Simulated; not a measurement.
A plane-wave DFT run (scalar-relativistic PAW potentials unless the input names others): input and command.

```yaml
crystal:
  lattice:
    - [4.6433175447, 0.0, 0.0]
    - [0.0, 4.6433175447, 0.0]
    - [0.0, 0.0, 2.9638680014]
  atoms:
    - { symbol: Ti, position: [0.5, 0.5, 0.0] }
    - { symbol: Ti, position: [0.0, 0.0, 0.5] }
    - { symbol: O, position: [0.6948714494, 0.6948714494, 0.5] }
    - { symbol: O, position: [0.8051285506, 0.1948714494, 0.0] }
    - { symbol: O, position: [0.1948714494, 0.8051285506, 0.0] }
    - { symbol: O, position: [0.3051285506, 0.3051285506, 0.5] }
basis:
  ecutwfc: 420
kpoints:
  mp_grid: { grid: [6, 6, 10] }
hamiltonian:
  xc: pbe
scf:
  occupations: { method: gaussian, width: 0.02 }
  max_iter: 100
output:
  forces: true
  eigenvalues: true
  stress: true
ecutwfc: 400
```

```bash
dft run input.yaml --threads 8 --pin off --max-ram 20480MiB --backend cpu --events-out ev --progress --plain --runs-dir out
```

Question: Will this input run?

Answer: The program refuses it, because of a keyword of another program (ecutwfc: not typed → 400). Without that key it is accepted.

Abridged log:
```
Error: YAML parse error: error: line 26 column 1: unknown field `ecutwfc`, expected one of crystal, accuracy, basis, kpoints, hamiltonian, magnetization, projection, total_charge, correlation, batch, efield, external_charges, scf, relax, neb, saddle, md, ramp, phonons, dielectric, real_time, elastic, magnetic_configurations, gw, evaluate, workflow, output, checkpoint, execution
  --> <input>:26:1
   |
24 |   eigenvalues: true
25 |   stress: true
26 | ecutwfc: 400
   | ^ unknown field `ecutwfc`, expected one of crystal, accuracy, basis, kpoints, hamiltonian, magnetization, projection, total_charge, correlation, batch, efield, external_charges, scf, relax, neb, saddle, md, ramp, phonons, dielectric, real_time, elastic, magnetic_configurations, gw, evaluate, workflow, output, checkpoint, execution
```